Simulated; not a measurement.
Ga2Pt under changes of volume

One of the cells (17.211 Å³/atom); the others are scaled copies at fixed shape and fractional positions:

```
CELL_PARAMETERS angstrom
0.00000 2.95550 2.95550
2.95550 0.00000 2.95550
2.95550 2.95550 0.00000
ATOMIC_POSITIONS crystal
Pt 0.00000 0.00000 0.00000
Ga 0.75000 0.75000 0.75000
Ga 0.25000 0.25000 0.25000
```

- Program: an electronic-structure code
- Functional: PBE
- Potentials or basis: built-in PAW
- Cutoff: 420 eV (not typed: the program's choice for these potentials)
- k mesh: 8 × 8 × 8
- Occupations: fermi-dirac, width 0.05 eV
- Spin: no spin polarisation

```csv
volume (Å³/atom),energy over the lowest point (meV/atom),pressure (GPa)
16.178,87.93,16.8
16.522,56.27,12.9
16.867,32.55,9.4
17.211,?,?
17.555,5.34,3.6
17.899,0.26,1.2
18.243,0.00,-0.9
```

Problem. What does the run at 17.211 Å³/atom give?

Solution. Energy over the lowest point 15.86 meV/atom; pressure 6.3 GPa.

Worked out: A Birch-Murnaghan fit of order 3 (a polynomial in V^(-2/3)) to the other rows has its minimum at 18.09 Å³/atom with B0 = V·E''(V) = 109 GPa and B' = 5.6. It gives 15.85 meV/atom at 17.211 Å³/atom, against the run's 15.86, and -dE/dV = 6.3 GPa, against 6.3.

Energies are extrapolated to zero smearing.

Timing: 7 timed runs behind this (PBE single point; inputs of 3 atoms) took 1.1 to 1.2 s of wall time each (median 1.2 s), on 2 threads of Arm Neoverse V1. Launch command: `dft run input.yaml --threads 2 --pin off --max-ram 5120MiB --backend cpu --events-out ev --progress --plain --runs-dir out`. The hosts were shared with other jobs. The program was a development build.
